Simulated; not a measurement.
# HfTe2 (P-3m1): a series of runs

The runs below take HfTe2 through relaxation of the atoms, single point, atomic charges, with r2SCAN+rVV10, PBE, RPBE+D3(BJ)+U, BLYP.

Everything below comes from runs of the program. Logs are shortened: lines on timing, memory, paths and dates and some standing lists are left out, and cuts for length are marked.

### 1 The structure

The structure is trigonal, space group P-3m1 (No. 164). The conventional cell has a = 3.992 Å, b = 3.992 Å, c = 7.032 Å, α = 90.00°, β = 90.00°, γ = 120.00°. Around Hf (site symmetry -3m) lie 6 Te at 2.89 Å. Around Te (site symmetry 3m) lie 3 Hf at 2.89 Å.

The cell is a database's computed one.

### 2 Relaxation of the atoms, r2SCAN+rVV10 (atoms moved at random)

Contents of input.yaml:

```yaml
crystal:
  lattice:
    - [3.9924001523, 0.0, 0.0]
    - [-1.9962000762, 3.457519954, 0.0]
    - [0.0, 0.0, 7.03236271]
  atoms:
    - { symbol: Hf, position: [-0.000628, -0.004301, 0.000307] }
    - { symbol: Te, position: [0.663564, 0.334851, 0.753106] }
    - { symbol: Te, position: [0.337191, 0.666309, 0.246163] }
kpoints:
  mp_grid: { grid: [6, 6, 3] }
scf:
  occupations: { method: cold, width: 0.1 }
hamiltonian:
  xc: r2scan
  dispersion: rvv10
  pseudopotentials: { kind: all_electron, datasets: crystal }
output:
  forces: true
  stress: true
relax:
  f_tol: 0.01
  max_steps: 60
basis:
  xc_grid: 4
```

Potentials or basis: all-electron PAW datasets made for the crystal.

Run with:

```sh
> dft run input.yaml --threads 2 --pin off --max-ram 6144MiB --backend cpu --events-out ev --progress --plain --runs-dir out
```

The log of the run:

```text
Warning: RAYON_NUM_THREADS=2 ignored (pool sized by the plan → 2); use --threads N
The last accepted step is kept in <dir> (removed where the run ends without a failure and the disk answers)
hamiltonian.pseudopotentials.datasets: crystal makes datasets for this crystal and solves the spheres of its atoms anew in each pass: cutoff 380.0 eV, the density's 2660.0 eV;, for an error of 0.50 meV an atom under PBE, 1.5 meV for the cell; an energy difference from a run of another recipe may be off by several times the error for the cell, under r2SCAN by more, where some 0.1 meV an atom stays at smaller errors; Te in spheres of 1.376 Å, 16 of its electrons in bands; Hf in spheres of 1.376 Å, 26 of its electrons in bands
Engine: dft, x86_64-unknown-linux-gnu
Pseudopotentials: kind: all_electron
Pseudopotential: Hf, paw, valence charge 26, recommended cutoff 380 eV (normal), crystal/all_electron/r2scan/scalar/gaussian/Hf, Koelling and Harmon's equation, gaussian nucleus
Pseudopotential: Te, paw, valence charge 16, recommended cutoff 380 eV (normal), crystal/all_electron/r2scan/scalar/gaussian/Te, Koelling and Harmon's equation, gaussian nucleus
Functional definition: r2SCAN+rVV10
  parameter k0 = 0.174
  parameter k1 = 0.065
  parameter a1 = 4.9479
  exchange = r2scan_x(k0 = k0, k1 = k1, a1 = a1)
  correlation = r2scan_c + rvv10(11.95, 0.0093)
Crystal: 3 atoms, lattice volume = 97.073 Å³
Basis set: ecut = 380 eV, 1631 PW (Γ), exchange–correlation on 160×160×288 points (64 copies of the dense FFT grid, shifted against one another)
Bands: 35, of which v1, the nominal top of the filled ones, is band 29 counted from 1 (28 counted from 0)
Symmetry: 1 space group operations
Space group: P1 (ITA 1), of the structure as read, at distance tolerance 4.6e-5 Å
k-points: 56 of 108 (time reversal used)
Non-local potential: Hf, projectors of the file, l = 0: 2, l = 1: 2, l = 2: 1, l = 3: 2
Non-local potential: Te, projectors of the file, l = 0: 1, l = 1: 1, l = 2: 2
PAW form: soft (Blöchl's): semilocal exchange-correlation on the pseudo side does not see the compensation charge
rVV10 density: all electrons in the spheres
PAW one-centre angular grid: Hf, 974 points (default); XC on its mesh's 1825 points in the sphere
PAW one-centre angular grid: Te, 590 points (default); XC on its mesh's 1857 points in the sphere
Initial density: superposition of atomic densities (neutral atoms: chi_scale 0, normalization atom)
Initial wavefunctions: pseudopotential atomic-orbital guess
Functional: x = r2scan, c = r2scan + rvv10(b = 11.95, C = 0.0093); τ floored in thin density (d = 2e-4 eV/Å³)
iter 1 solved again at ethr=2.69e-3 eV; its pass at ethr=1.00e-1 eV (dr2=1.56e0 eV) is discarded
SCF iter   1: F=—  HF=-780109.864775 eV  |F-HF|=—  |Δ(HF+E_count)|=         —  Δρ=3.19e-2  dr2=1.42e0  dr2_τ=2.97e-2  ethr=2.69e-3  ⟨swp⟩=4.8  Hψ=9780  notcnv=0
preconditioner: auto → Resta (q_TF=auto, 2.504 Å⁻¹)  ε∞=4.0  [insulator: Δε(μ)=0.252 eV  Ē_g=11.930 eV  σ=0.100 eV  W_gap=0.75  n_scr=22 (ndim 8)  ℏωp=20.6 eV  f_vac=0.080  D(μ)=0.19/eV (n_scr^D=0)  ε∞_Penn≈4.0]
SCF iter   2: F=—  HF=-780109.738029 eV  |F-HF|=—  |Δ(HF+E_count)|=   1.27e-1  S|Δr|=    0.00e0  Δρ=1.73e-2  dr2=3.14e-1  dr2_τ=3.52e-3  ethr=2.44e-3  ⟨swp⟩=3.8  Hψ=4319  notcnv=0  defer=7
preconditioner: auto → LDOS  [metal: Δε(μ)=0.022 eV  Ē_g=11.906 eV  σ=0.100 eV  W_gap=0.14  n_scr=22 (ndim 8)  ℏωp=20.6 eV  f_vac=0.090  D(μ)=1.24/eV (n_scr^D=2)  β→1.0]
SCF iter   3: F=—  HF=-780109.809547 eV  |F-HF|=—  |Δ(HF+E_count)|=   7.15e-2  S|Δr|=    0.00e0  Δρ=4.31e-3  dr2=6.86e-2  dr2_τ=1.51e-3  ethr=5.42e-4  ⟨swp⟩=3.8  Hψ=4899  notcnv=0  defer=7
SCF iter   4: F=—  HF=-780109.795861 eV  |F-HF|=—  |Δ(HF+E_count)|=   1.37e-2  S|Δr|=    0.00e0  Δρ=2.67e-3  dr2=2.85e-2  dr2_τ=2.11e-4  ethr=1.18e-4  ⟨swp⟩=3.2  Hψ=5739  notcnv=0  defer=6
SCF iter   5: F=—  HF=-780109.788218 eV  |F-HF|=—  |Δ(HF+E_count)|=   7.64e-3  S|Δr|=    0.00e0  Δρ=1.47e-3  dr2=5.77e-3  dr2_τ=1.39e-5  ethr=4.91e-5  ⟨swp⟩=3.1  Hψ=3864  notcnv=0  defer=3
SCF iter   6: F=—  HF=-780109.793337 eV  |F-HF|=—  |Δ(HF+E_count)|=   5.12e-3  S|Δr|=    0.00e0  Δρ=8.59e-4  dr2=1.52e-3  dr2_τ=1.29e-4  ethr=9.95e-6  ⟨swp⟩=3.2  Hψ=4062  notcnv=0  defer=5
SCF iter   7: F=—  HF=-780109.793224 eV  |F-HF|=—  |Δ(HF+E_count)|=   1.13e-4  S|Δr|=    0.00e0  Δρ=5.42e-4  dr2=9.90e-4  dr2_τ=2.77e-5  ethr=2.61e-6  ⟨swp⟩=3.2  Hψ=5306  notcnv=0
iter 8 solved again at ethr=8.44e-8 eV; its pass at ethr=1.71e-6 eV (dr2=4.90e-5 eV) is discarded
SCF iter   8: F=—  HF=-780109.793020 eV  |F-HF|=—  |Δ(HF+E_count)|=   2.05e-4  S|Δr|=    0.00e0  Δρ=1.75e-4  dr2=4.90e-5  dr2_τ=1.91e-7  ethr=8.44e-8  ⟨swp⟩=2.2  Hψ=7447  notcnv=0  defer=6
SCF iter   9: F=—  HF=-780109.793005 eV  |F-HF|=—  |Δ(HF+E_count)|=   1.51e-5  S|Δr|=    0.00e0  Δρ=4.68e-5  dr2=2.69e-6  dr2_τ=6.28e-8  ethr=8.44e-8  ⟨swp⟩=3.1  Hψ=4073  notcnv=0
SCF iter  10: F=-780109.793005 eV  HF=-780109.793005 eV  |F-HF|=1.68e-7  |Δ(HF+E_count)|=   5.97e-7  S|Δr|=    0.00e0  Δρ=1.39e-5  dr2=3.25e-7  dr2_τ=3.31e-9  ethr=4.64e-9  ⟨swp⟩=3.1  Hψ=3971  notcnv=0
SCF 1 converged in 10 iterations: F = -780109.793006 eV  dr2 = 3.25e-7
  Residual-converged pass: ⟨swp⟩=3.1  Hψ=3811  notcnv=0  max |occ|·‖R‖ = 3.2e-5 eV (tolerance 3.3e-5 eV)  dr2=3.15e-7  dr2_τ=3.01e-9  dr2_onsite=1.73e-6  max |Δocc| = 7.3e-9
relax step   1: F+E_penalty+E_count = -780109.79300626 eV  Δ(F+E_penalty+E_count) = +0.000e0 eV  max|allowed force component| = 1.575e-1 eV/Å  Δτ_max = 0.0000 Å  (10 SCF iters, dr2 threshold 2.50e-6 eV, accepted)
rVV10 density: all electrons in the spheres
Initial density: handed on by an earlier stage of this run
Initial wavefunctions: those handed on with the density
iter 1 solved again at ethr=1.93e-5 eV; its pass at ethr=1.00e-1 eV (dr2=1.12e-2 eV) is discarded
SCF iter   1: F=—  HF=-780109.794737 eV  |F-HF|=—  |Δ(HF+E_count)|=         —  Δρ=2.46e-3  dr2=1.02e-2  dr2_τ=1.77e-2  ethr=1.93e-5  ⟨swp⟩=3.3  Hψ=7911  notcnv=0  defer=3
preconditioner: auto → LDOS  [metal: Δε(μ)=0.076 eV  Ē_g=11.928 eV  σ=0.100 eV  W_gap=0.38  n_scr=22 (ndim 8)  ℏωp=20.6 eV  f_vac=0.095  D(μ)=1.60/eV (n_scr^D=2)  β→1.0]
SCF iter   2: F=—  HF=-780109.789376 eV  |F-HF|=—  |Δ(HF+E_count)|=   5.36e-3  S|Δr|=    0.00e0  Δρ=1.33e-3  dr2=2.08e-3  dr2_τ=1.01e-4  ethr=1.75e-5  ⟨swp⟩=3.1  Hψ=4243  notcnv=0
SCF iter   3: F=—  HF=-780109.788986 eV  |F-HF|=—  |Δ(HF+E_count)|=   3.89e-4  S|Δr|=    0.00e0  Δρ=3.18e-4  dr2=1.35e-4  dr2_τ=1.05e-6  ethr=3.59e-6  ⟨swp⟩=3.0  Hψ=4844  notcnv=0
SCF iter   4: F=—  HF=-780109.789011 eV  |F-HF|=—  |Δ(HF+E_count)|=   2.44e-5  S|Δr|=    0.00e0  Δρ=1.31e-4  dr2=2.67e-5  dr2_τ=7.87e-7  ethr=2.33e-7  ⟨swp⟩=3.0  Hψ=4597  notcnv=0
SCF iter   5: F=—  HF=-780109.789004 eV  |F-HF|=—  |Δ(HF+E_count)|=   6.77e-6  S|Δr|=    0.00e0  Δρ=8.40e-5  dr2=8.60e-6  dr2_τ=9.06e-9  ethr=4.60e-8  ⟨swp⟩=2.6  Hψ=3662  notcnv=0
SCF iter   6: F=—  HF=-780109.789004 eV  |F-HF|=—  |Δ(HF+E_count)|=   1.19e-7  S|Δr|=    0.00e0  Δρ=4.45e-5  dr2=3.27e-6  dr2_τ=2.11e-8  ethr=1.48e-8  ⟨swp⟩=3.0  Hψ=4054  notcnv=0
SCF iter   7: F=-780109.789003 eV  HF=-780109.789003 eV  |F-HF|=2.33e-9  |Δ(HF+E_count)|=   9.27e-7  S|Δr|=    0.00e0  Δρ=6.16e-6  dr2=3.48e-8  dr2_τ=5.62e-10  ethr=5.64e-9  ⟨swp⟩=3.0  Hψ=4052  notcnv=0
SCF 2 converged in 7 iterations: F = -780109.789004 eV  dr2 = 3.48e-8
  Residual-converged pass: ⟨swp⟩=3.1  Hψ=3705  notcnv=0  max |occ|·‖R‖ = 2.5e-5 eV (tolerance 2.6e-5 eV)  dr2=3.49e-8  dr2_τ=6.19e-10  dr2_onsite=2.45e-7  max |Δocc| = 1.5e-8
relax step   2: F+E_penalty+E_count = -780109.78900416 eV  Δ(F+E_penalty+E_count) = +4.002e-3 eV  max|allowed force component| = 2.774e-1 eV/Å  Δτ_max = 0.0509 Å  (7 SCF iters, dr2 threshold 1.55e-6 eV, rejected (line search))
rVV10 density: all electrons in the spheres
SCF iter   1: F=—  HF=-780109.796816 eV  |F-HF|=—  |Δ(HF+E_count)|=         —  Δρ=1.52e-3  dr2=4.38e-3  dr2_τ=6.43e-3  ethr=6.33e-5  ⟨swp⟩=3.2  Hψ=5277  notcnv=0
preconditioner: auto → LDOS  [metal: Δε(μ)=0.082 eV  Ē_g=11.966 eV  σ=0.100 eV  W_gap=0.41  n_scr=22 (ndim 8)  ℏωp=20.6 eV  f_vac=0.107  D(μ)=1.73/eV (n_scr^D=4)  β→1.0]
SCF iter   2: F=—  HF=-780109.796914 eV  |F-HF|=—  |Δ(HF+E_count)|=   9.79e-5  S|Δr|=    0.00e0  Δρ=8.83e-4  dr2=9.20e-4  dr2_τ=5.16e-5  ethr=7.55e-6  ⟨swp⟩=3.2  Hψ=4123  notcnv=0
SCF iter   3: F=—  HF=-780109.796950 eV  |F-HF|=—  |Δ(HF+E_count)|=   3.56e-5  S|Δr|=    0.00e0  Δρ=6.54e-4  dr2=5.36e-4  dr2_τ=9.66e-6  ethr=1.59e-6  ⟨swp⟩=3.0  Hψ=4054  notcnv=0
SCF iter   4: F=—  HF=-780109.796698 eV  |F-HF|=—  |Δ(HF+E_count)|=   2.51e-4  S|Δr|=    0.00e0  Δρ=1.03e-4  dr2=1.39e-5  dr2_τ=4.02e-7  ethr=9.23e-7  ⟨swp⟩=3.0  Hψ=4058  notcnv=0
SCF iter   5: F=—  HF=-780109.796698 eV  |F-HF|=—  |Δ(HF+E_count)|=   4.20e-7  S|Δr|=    0.00e0  Δρ=4.33e-5  dr2=2.04e-6  dr2_τ=1.51e-8  ethr=2.40e-8  ⟨swp⟩=3.0  Hψ=4675  notcnv=0
SCF iter   6: F=—  HF=-780109.796698 eV  |F-HF|=—  |Δ(HF+E_count)|=   1.92e-7  S|Δr|=    0.00e0  Δρ=1.63e-5  dr2=5.09e-7  dr2_τ=4.43e-9  ethr=3.52e-9  ⟨swp⟩=3.0  Hψ=4052  notcnv=0
SCF iter   7: F=—  HF=-780109.796698 eV  |F-HF|=—  |Δ(HF+E_count)|=   1.78e-7  S|Δr|=    0.00e0  Δρ=1.44e-5  dr2=3.92e-7  dr2_τ=2.58e-9  ethr=8.78e-10  ⟨swp⟩=3.2  Hψ=4066  notcnv=0
SCF iter   8: F=-780109.796698 eV  HF=-780109.796698 eV  |F-HF|=6.98e-10  |Δ(HF+E_count)|=   1.02e-7  S|Δr|=    0.00e0  Δρ=1.29e-6  dr2=1.38e-9  dr2_τ=1.66e-11  ethr=6.77e-10  ⟨swp⟩=3.0  Hψ=4028  notcnv=0
SCF 3 converged in 8 iterations: F = -780109.796698 eV  dr2 = 1.38e-9
  Residual-converged pass: ⟨swp⟩=3.0  Hψ=3986  notcnv=0  max |occ|·‖R‖ = 6.6e-6 eV (tolerance 6.7e-6 eV)  dr2=1.34e-9  dr2_τ=2.53e-11  dr2_onsite=5.67e-9  max |Δocc| = 1.1e-8
relax step   3: F+E_penalty+E_count = -780109.79669825 eV  Δ(F+E_penalty+E_count) = -3.692e-3 eV  max|allowed force component| = 3.403e-3 eV/Å  Δτ_max = 0.0228 Å  (8 SCF iters, dr2 threshold 1.00e-7 eV, accepted)
rVV10 density: all electrons in the spheres
iter 1 solved again at ethr=1.44e-11 eV; its pass at ethr=1.00e-1 eV (dr2=8.34e-9 eV) is discarded
SCF iter   1: F=—  HF=-780109.796698 eV  |F-HF|=—  |Δ(HF+E_count)|=         —  Δρ=1.44e-6  dr2=1.36e-9  dr2_τ=1.22e-10  ethr=1.44e-11  ⟨swp⟩=2.0  Hψ=6337  notcnv=0
preconditioner: auto → LDOS  [metal: Δε(μ)=0.087 eV  Ē_g=11.964 eV  σ=0.100 eV  W_gap=0.43  n_scr=22 (ndim 8)  ℏωp=20.6 eV  f_vac=0.106  D(μ)=1.68/eV (n_scr^D=2)  β→1.0]
SCF iter   2: F=-780109.796698 eV  HF=-780109.796698 eV  |F-HF|=2.33e-10  |Δ(HF+E_count)|=   3.38e-9  S|Δr|=    0.00e0  Δρ=5.84e-7  dr2=4.37e-10  dr2_τ=6.50e-12  ethr=2.34e-12  ⟨swp⟩=3.0  Hψ=4223  notcnv=0
SCF 4 converged in 2 iterations: F = -780109.796698 eV  dr2 = 4.37e-10
relax step   4: F+E_penalty+E_count = -780109.79669825 eV  Δ(F+E_penalty+E_count) = -1.863e-9 eV  max|allowed force component| = 3.402e-3 eV/Å  Δτ_max = 0.0000 Å  (2 SCF iters, accepted)
SCF converged after 2 iterations
Stability not checked: this state was not tested for a lower state beside it, because cold or Methfessel-Paxton smearing, or corrected tetrahedra, fill the levels in a way that the test cannot read (fill_not_monotonic; see scf.lower_state_search)
Free energy (F): -780109.796698 eV
Harris-Foulkes:  -780109.796698 eV  (|F-HF|=2.33e-10)
Internal energy: -780109.792811 eV  (E = F + TS)
E sigma→0 (E₀):  -780109.795403 eV
Entropy (-TS):   -0.003887 eV (-1.296 meV/atom)
Past the cutoff: the bands carry plane waves up to 2.50 times it, of which those up to 1.5 times it add -0.000880 eV an atom, each by itself; the spheres take 0.000523 eV an atom off the energy for waves past 2.50 times it
Past the cutoffs: a stress includes 0.0008 GPa for waves and charges beyond them, in addition to the slope of what the spheres take
In the spheres:  the bands' charges fall short by 3.3e-6 e at most (sound up to 1e-3)
Fermi energy:    11.692872 eV
Step filling:    the computed levels leave a gap of 0.0000 eV = 0.0 smearing widths at the electron count; against every level under it full and every level over it empty, smearing changes F+E_penalty+E_count by -2.513 meV and its σ→0 estimate by -1.217 meV
--- Per-component energies (eV) ---
  E_band       = -666.894786
  E_kinetic    = 534.640685
  E_local      = -9773.707185  (includes V_loc(G=0)·N_el)
  E_nonlocal   = -2524.181831
  E_hartree    = 4732.735851
  E_xc         = -256.934872
  E_vxc        = -375.894494  (∫ρ·V_xc dr)
  E_paw        = -792156.090155  (= ΣΔE_a)
  E_vpaw       = -23920.220597  (= ΣTr[D̂ρ^β])
  E_vtau       = 24.945896  (kinetic-family band-sum trace: ∫τ·v_τ [+ j·A + Jᵃ·Aᵃ] dr)
  E_ewald      = -6568.305771
  E_smearing   = -0.003887  (= −TS)
  E_closure    = 25902.050468  (closes the sum)
  Σ components = -780109.796698   (vs F -780109.796698, Δ=0.00e0)
  The terms above E_closure are by the made datasets' own strengths, without shells solved beside the bands.
--- Forces (eV/Å), atoms counted from 1 ---
  atom   1  Hf    -0.00046402     0.00339447     0.00027769
  atom   2  Te     0.00097194    -0.00190232    -0.00037987
  atom   3  Te    -0.00049596    -0.00151602     0.00010462
  max |Σ_I F_I| component: 2.39e-5 eV/Å
--- Stress (GPa, compression-positive) ---
       -0.782771       0.001723      -0.004031
        0.001723      -0.781866       0.001060
       -0.004031       0.001060      -0.980774
  P = ⅓ Tr σ = -0.8485 GPa (-8.485 kbar)
--- Relaxed structure (4 steps of the walk, 3 accepted, 0 SCFs on fresh bases) ---
  F+E_penalty+E_count = -780109.79669825 eV   max|allowed force component| = 3.402e-3 eV/Å
  atoms:
    - { symbol: Hf, position: [-3.326240161425481e-5, -0.0012464507422584776, -0.0001434485801659601] }
    - { symbol: Te, position: [0.6667149989703839, 0.332397221586932, 0.7514180266061087] }
    - { symbol: Te, position: [0.33344526343123054, 0.6657082291553266, 0.2483014219740572] }
```

Wall time 3.6 min (2 threads of AMD EPYC 7R43 (Zen 3), shared host); peak memory 1.9 GiB.

Results:

```
Free energy                  : -780109.7967 eV
Energy gained by relaxing    : 1.2 meV/atom
Ionic steps                  : 3
Pressure after relaxing      : -0.8 GPa
Largest force after relaxing : 0.003 eV/Å
```

Forces in eV/Å, atoms in the order of the input:
```
Hf   0.000  0.003  0.000
Te   0.001 -0.002  0.000
Te   0.000 -0.002  0.000
```

Stress tensor (GPa, compression positive):
```
-0.78  0.00  0.00
 0.00 -0.78  0.00
 0.00  0.00 -0.98
```

The path:
| step | energy change (eV) | largest force (eV/Å) |
| --- | --- | --- |
| 1 | 0.0000 | 0.1740 |
| 2 | -0.0037 | 0.0034 |
| 3 | -0.0037 | 0.0034 |

Final structure:
```cif
data_structure
_symmetry_space_group_name_H-M 'P 1'
_symmetry_Int_Tables_number 1
_cell_length_a 3.9924
_cell_length_b 3.9924
_cell_length_c 7.0324
_cell_angle_alpha 90.000
_cell_angle_beta 90.000
_cell_angle_gamma 120.000
_cell_volume 97.07
loop_
_atom_site_label
_atom_site_type_symbol
_atom_site_fract_x
_atom_site_fract_y
_atom_site_fract_z
_atom_site_occupancy
Hf1 Hf 0.99997 0.99875 0.99986 1
Te1 Te 0.66671 0.33240 0.75142 1
Te2 Te 0.33345 0.66571 0.24830 1
```

The run has no spin-orbit coupling, so splittings on Hf, Te are missing.

(Continued in part 2 of 2.)
